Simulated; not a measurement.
Input and command of a calculation (plane waves; scalar-relativistic PAW potentials unless the input names others):

```yaml
crystal:
  lattice:
    - [2.23619031, 0.0, 0.0]
    - [-1.11809516, 1.93659762, 0.0]
    - [0.0, 0.0, 7.31555887]
  atoms:
    - { symbol: Ag, position: [0.3333333333, 0.6666666667, 0.25] }
    - { symbol: Ag, position: [0.6666666667, 0.3333333333, 0.75] }
    - { symbol: Ag, position: [0.0, 0.0, 0.0] }
    - { symbol: Ag, position: [0.0, 0.0, 0.5] }
basis:
  ecutwfc: 420
kpoints:
  mp_grid: { grid: [18, 18, 6] }
hamiltonian:
  xc: pbesol
scf:
  occupations: { method: fermi_dirac, width: 0.15 }
  max_iter: 80
output:
  forces: true
  eigenvalues: true
  stress: true
```

```bash
dft run input.yaml --threads 1 --pin off --max-ram 3072MiB --backend cpu --events-out ev --progress --plain --runs-dir out
```

Abridged log:
```
Basis set: ecut = 420 eV, 637 PW (Γ), exchange–correlation on 30×30×100 points (8 copies of the dense FFT grid, shifted against one another)
Bands: 46, of which v1, the nominal top of the filled ones, is band 38 counted from 1 (37 counted from 0)
Symmetry: 24 space group operations
k-points: 148 of 1944
SCF iter   1: F=—  HF=-30054.995844 eV  |F-HF|=—  |Δ(HF+E_count)|=         —  Δρ=1.28e-2  dr2=1.34e-2  ethr=1.77e-3  ⟨swp⟩=5.8  Hψ=25683  notcnv=0  defer=137
SCF iter   2: F=—  HF=-30055.018447 eV  |F-HF|=—  |Δ(HF+E_count)|=   2.26e-2  Δρ=7.32e-3  dr2=4.40e-3  ethr=1.76e-5  ⟨swp⟩=2.2  Hψ=11215  notcnv=0  defer=141
SCF iter   3: F=—  HF=-30055.027521 eV  |F-HF|=—  |Δ(HF+E_count)|=   9.07e-3  Δρ=1.19e-3  dr2=2.68e-4  ethr=5.79e-6  ⟨swp⟩=2.0  Hψ=12102  notcnv=0  defer=141
SCF iter   4: F=—  HF=-30055.027415 eV  |F-HF|=—  |Δ(HF+E_count)|=   1.05e-4  Δρ=2.08e-4  dr2=6.64e-6  ethr=3.53e-7  ⟨swp⟩=2.0  Hψ=11467  notcnv=0  defer=141
SCF iter   5: F=—  HF=-30055.027404 eV  |F-HF|=—  |Δ(HF+E_count)|=   1.18e-5  Δρ=5.89e-5  dr2=5.65e-7  ethr=8.74e-9  ⟨swp⟩=2.1  Hψ=10563  notcnv=0  defer=141
SCF iter   6: F=-30055.027404 eV  HF=-30055.027404 eV  |F-HF|=1.38e-8  |Δ(HF+E_count)|=   5.40e-8  Δρ=1.07e-5  dr2=1.85e-8  ethr=1.32e-10  ⟨swp⟩=10.1  Hψ=30681  notcnv=0
SCF 1 converged in 6 iterations: F = -30055.027404 eV  dr2 = 1.85e-8
SCF converged after 6 iterations
Free energy (F): -30055.027404 eV
Harris-Foulkes:  -30055.027404 eV  (|F-HF|=1.38e-8)
Internal energy: -30054.977409 eV  (E = F + TS)
E sigma→0 (E₀):  -30055.002406 eV
Entropy (-TS):   -0.049995 eV (-12.499 meV/atom)
Fermi energy:    45.099425 eV
--- Forces (eV/Å), atoms counted from 1 ---
  atom   1  Ag     0.00000000     0.00000000     0.00000000
  atom   2  Ag     0.00000000     0.00000000     0.00000000
  atom   3  Ag     0.00000000     0.00000000     0.00000000
  atom   4  Ag     0.00000000     0.00000000     0.00000000
--- Stress (GPa, compression-positive) ---
      665.632815       0.000000       0.000000
        0.000000     665.632815       0.000000
        0.000000       0.000000     667.339491
  P = ⅓ Tr σ = 666.2017 GPa (6662.017 kbar)
```

Task: The run was meant for a cell not far from equilibrium. What is wrong with this input?

Result: The fault is a lattice far too small (lattice vectors times 0.800). Setting it back cures it. The run converged all the same, with an energy at zero smearing 8.5 eV/atom above the reference's, pressure 666.20 GPa, largest force 0.000 eV/Å, no gap on the mesh, so convergence alone doesn't show that an input is right. A reference run of the cell with lattice vectors 2.7952 0.0000 0.0000; -1.3976 2.4207 0.0000; 0.0000 0.0000 9.1444 Å and the atoms in their places converged, and the end of its own relaxation has pressure 11.01 GPa, largest force 0.000 eV/Å, no gap on the mesh (its cell was held, or driven to that pressure on purpose).

It took 4.3 s on 1 thread of Intel(R) Xeon(R) 6975P-C (Granite Rapids), with other jobs on the host, peak memory 0.47 GiB.